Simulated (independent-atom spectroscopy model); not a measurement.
Data sheet for BaSnF₄ from an independent-atom model

Density 5.264 g/cm³ (from a DFT-relaxed cell); formula mass 332 g/mol; mass fractions Ba 41.4 %, Sn 35.7 %, F 22.9 %.

**Ion backscattering.** Simulated ion backscattering from a thin film (Rutherford cross sections with L'Ecuyer screening, mean atomic weights, no energy loss or resonances); ideal resolution, and atoms about as light as the ion give no peak.

Conditions: 0.3 MeV ¹H ions, scattering angle 160°.

| energy (keV) | assignment | relative intensity | kinematic factor | cross section (b/sr) |
| --- | --- | --- | --- | --- |
| 244.2 | F | 10.6 | 0.8139 | 1.23 |
| 290.3 | Sn | 80.1 | 0.9676 | 37.1 |
| 291.6 | Ba | 100.0 | 0.9719 | 46.3 |

**Neutron scattering length density.** Calculated from tabulated bound coherent scattering lengths (real part) and cross sections, with absorption scaled as 1/v; nuclear scattering only.

Wavelength 1 Å.

| Item | Value |
| --- | --- |
| Scattering length density | 3.24 × 10⁻⁶ Å⁻² |
| Critical q | 0.0128 Å⁻¹ |
| Absorption coefficient | 0.00937 cm⁻¹ |
| Incoherent coefficient | 0.00167 cm⁻¹ |
| N × coherent cross section (no crystal structure) | 0.231 cm⁻¹ |
| 1/e length, absorption and incoherent | 906 mm |
| X-ray scattering length density at Cu Kα (rₑNΣf₁, Henke) | 38.0 × 10⁻⁶ Å⁻² |
